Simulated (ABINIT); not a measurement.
The system is Li2S.

```
CELL_PARAMETERS angstrom
0.00000 2.84450 2.84450
2.84450 0.00000 2.84450
2.84450 2.84450 0.00000
ATOMIC_POSITIONS crystal
S 0.00000 0.00000 0.00000
Li 0.75000 0.75000 0.75000
Li 0.25000 0.25000 0.25000
```

Base run:

```yaml
Program: ABINIT 10.8.3 (patched build)
Functional: HSE06
Potentials_or_basis: SG15 NC PBE v1.2
Cutoff: 707 eV
k_mesh: 6 × 6 × 6
Occupations: fixed
Spin: no spin polarisation
```

Its results: band gap on the k mesh 4.33 eV, indirect (least direct gap 5.35 eV).

Question: The run is repeated on the same cell with these changes: functional from HSE06 to PBEsol. What comes out?

Answer: Band gap on the k mesh 3.21 eV, indirect (least direct gap 4.11 eV).

HSE06 gives the wider gap, since exact exchange removes part of the self-interaction.

Caveats: Libxc's HSE differs a little from that of other programs (some runs).

A k mesh can miss the band edges.

Wall time of the runs with 3 atoms in the input: PBEsol single point, 1.4 s; HSE06 single point, 11 min. They ran on 8 MPI ranks of Intel Xeon Platinum 8488C (Sapphire Rapids). This isn't a like-for-like benchmark. The hosts were shared, so the times are rough.
